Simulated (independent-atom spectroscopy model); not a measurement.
Simulated characterisation of PrAs

Density 6.647 g/cm³ (from a cell in the Crystallography Open Database); formula mass 216 g/mol; mass fractions Pr 65.3 %, As 34.7 %.

**Photon attenuation.** Calculated by the mixture rule from the Elam, Ravel and Sieber tables (narrow beam).

```tsv
hν (keV)	μ/ρ (cm²/g)	half-value layer (mm)	photo (%)	coherent (%)	incoherent (%)
5	285.0	0.00366	98.3	1.7	0.0
5.57	215.3	0.00484	97.9	2.1	0.0
8.048	279.8	0.00373	98.8	1.2	0.0
30	13.01	0.0802	93.8	5.4	0.8
48.9	12.40	0.0841	96.4	2.7	0.9
140.5	0.8070	1.29	79.8	6.9	13.3
200	0.3657	2.85	64.8	8.0	27.2
356	0.1416	7.37	34.2	7.0	58.8
364	0.1377	7.57	33.1	6.9	60.0
511	0.09670	10.8	19.8	5.1	75.1
```

**Electron-excited X-ray lines.** Simulated for a thin foil from relativistic binary-encounter-Bethe cross sections with tabulated yields, Coster-Kronig feeding and branching; no absorption or detector response. Only a fixed set of main lines is modelled (Kα, Kβ; from Sc Lℓ, Lη, Lα, Lβ1-4,6,15, Lγ1-3; from Gd Mα and Mβ, which are rough), and Siegbahn partners within 80 eV are merged at their weighted mean. Lines under 0.5 % are left out.

Conditions: 80 keV beam, spectrum up to 20 keV.

Peaks as energy (keV) (assignment, relative intensity): 1.120 (As Lℓ, 4.7), 1.155 (As Lη, 1.8), 1.282 (As Lα1,2, 100.0), 1.317 (As Lβ1, 42.2), 1.384 (As Lβ3,4, 5.9), 4.453 (Pr Lℓ, 3.3), 4.929 (Pr Lη, 1.0), 5.031 (Pr Lα1,2, 84.5), 5.489 (Pr Lβ1, 36.9), 5.497 (Pr Lβ4, 5.5), 5.593 (Pr Lβ3, 8.4), 5.660 (Pr Lβ6, 0.76), 5.851 (Pr Lβ2,15, 13.8), 6.327 (Pr Lγ1, 6.2), 6.610 (Pr Lγ2,3, 3.3), 10.532 (As Kα1,2, 63.9), 11.724 (As Kβ1,3, 9.3).

**Photoelectron survey.** Peak areas are calculated for a homogeneous solid (computed cross sections, dipole angular factors, TPP-2M paths, tabulated binding energies of the elements, no chemical shifts). The TPP-2M gap parameter is set to 0, which shortens the paths if the solid is an insulator. Listed are full shells bound by more than 14 eV, with kinetic energy above 150 eV and area above 1 % of the strongest (a doublet is listed only if both partners pass the cuts on binding and kinetic energy, and then whole if its stronger partner passes 1 %); Auger lines and the 2s levels of N, O and F are left out, and shallow levels are bands in real solids.

Conditions: photon energy 1486.7 eV, 54.7° between source and analyser.

```csv
binding energy (eV),assignment,relative intensity
22.3,Pr 5p,4.3
37.4,Pr 5s,1.5
41.7,As 3d,11.2
115.1,Pr 4d,44.8
141.2,As 3p3/2,15.8
146.2,As 3p1/2,8.2
204.7,As 3s,7.6
217.6,Pr 4p3/2,17.9
236.3,Pr 4p1/2,8.5
304.5,Pr 4s,6.9
928.8,Pr 3d5/2,100.0
948.3,Pr 3d3/2,67.3
```

**X-ray fluorescence.** Simulated primary fluorescence of a thick homogeneous sample (Sherman equation, xraylib cascade cross sections); no secondary enhancement or detector response. Only a fixed set of main lines is modelled (Kα, Kβ; from Sc Lℓ, Lη, Lα, Lβ1-4,6,15, Lγ1-3; from Gd Mα and Mβ, which are rough), and Siegbahn partners within 80 eV are merged at their weighted mean. Lines under 1 keV or 0.3 % are left out.

Conditions: 22.163 keV photons, incidence 60°, take-off 40° from the surface.

| energy (keV) | assignment | relative intensity | depth (μm) |
| --- | --- | --- | --- |
| 5.031 | Pr Lα1,2 | 6.9 | 3.2 |
| 5.489 | Pr Lβ1 | 5.1 | 3.9 |
| 5.497 | Pr Lβ4 | 1.2 | 4.0 |
| 5.593 | Pr Lβ3 | 1.9 | 4.1 |
| 5.851 | Pr Lβ2,15 | 1.6 | 4.6 |
| 6.327 | Pr Lγ1 | 0.57 | 2.6 |
| 6.610 | Pr Lγ2,3 | 0.41 | 2.3 |
| 10.532 | As Kα1,2 | 100.0 | 6.0 |
| 11.724 | As Kβ1,3 | 18.6 | 7.7 |
| 11.864 | As Kβ2 | 0.71 | 7.9 |

The depth is the 1/e sampling depth of each line in this geometry.
